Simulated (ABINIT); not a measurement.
A calculation with ABINIT 10.8.3 (patched build) of TaSe2 (native input, structure typed inline):

The input run.abi:

```
# Pseudopotentials
pp_dirpath "./"
pseudos "Ta.GGA_PBE-JTH.xml, Se.GGA_PBE-JTH.xml"

# Structure
acell 3*1.0
rprim
     6.6326508515     0.0000000000     0.0000000000
    -3.3163254259     5.7440441319     0.0000000000
     0.0000000000     0.0000000000    12.4714343589
ntypat 2
znucl 73 34
natom 3
typat 1 2 2
xred
     0.0000000000     0.0000000000     0.0000000000
     0.3333333333     0.6666666667     0.2466072700
     0.6666666667     0.3333333333     0.7533927300

# Plane-wave basis
ecut 517.016339 eV
pawecutdg 38.0

# k points
kptopt 1
ngkpt 9 9 4
nshiftk 1
shiftk 0.0 0.0 0.0

# Exchange and correlation
ixc 11

# Bands and occupations
nband 17
occopt 3
tsmear 0.00183747

# SCF cycle
nstep 100
tolvrs 1.0e-9

# Output
iomode 3
prtwf 0
prtden 0
prteig 0
prtebands 0
enunit 1
```

Potentials or basis: JTH PAW PBE v2.0.

The run is started by

```sh
$ abinit run.abi > log 2>&1
```

The cell is a database's computed one.

Write the same calculation in another form: ASE script, structure typed inline.

As run:

run.py

```python
import json, os
import numpy as np
from ase.units import GPa
from ase.calculators.abinit import Abinit, AbinitProfile
from ase import Atoms

atoms = Atoms(['Ta', 'Se', 'Se'],
              cell=[[3.5098476785, 0.0, 0.0], [-1.7549238393, 3.039617253, 0.0], [0.0, 0.0, 6.59959885]],
              scaled_positions=[[0.0, 0.0, 0.0], [0.3333333333, 0.6666666667, 0.24660727], [0.6666666667, 0.3333333333, 0.75339273]],
              pbc=True)

profile = AbinitProfile(command='abinit', pp_paths=[os.path.abspath('pseudos')])
params = dict(
    pps='pawxml', xc='PBE',
    ecut=517.0163,
    pawecutdg=1034.0327,
    kptopt=1,
    ngkpt=[9, 9, 4],
    nshiftk=1,
    shiftk=[0.0, 0.0, 0.0],
    ixc=11,
    nband=17,
    occopt=3,
    tsmear=0.05,
    nstep=100,
    tolvrs=1e-09,
    prtwf=0,
    prtden=0,
)

atoms.calc = Abinit(profile=profile, directory='run', **params)
energy = atoms.get_potential_energy()
forces = atoms.get_forces()
stress = atoms.get_stress()
print(f'energy {energy:.6f} eV')
print('forces (eV/A)')
print(np.round(forces, 5))
print('stress (GPa, Voigt, tension positive)', np.round(stress / GPa, 4))
json.dump(dict(energy=energy, forces=forces.tolist(), stress=stress.tolist(), cell=atoms.cell.tolist(), frac=atoms.get_scaled_positions(wrap=False).tolist()), open('results.json', 'w'))
```

Potentials or basis: JTH PAW PBE v2.0.

The run is started by

```console
$ python run.py
```

Both were run:

|  | native input, structure typed inline | ASE script, structure typed inline |
| --- | --- | --- |
| Pressure | 1.3 GPa | 1.3 GPa |
| Largest force | 0.299 eV/Å | 0.299 eV/Å |
| Band gap on the k mesh | none (metal or under the smearing width) | none (metal or under the smearing width) |
| Valence electrons inside the program's atomic spheres | Ta 10.47; Se 4.00 | Ta 10.47; Se 4.00 |

Keys that steer only the numerical path or the files written may differ.

Caveat: this functional lacks dispersion, which binds the layers, so the pressure and a relaxed spacing across them are unreliable.

Of two timed runs behind this (PBE single point; inputs of 3 atoms), the shorter took 65 s of wall time and the longer 66 s, on one thread of Arm Neoverse V1. The hosts were shared with other jobs.
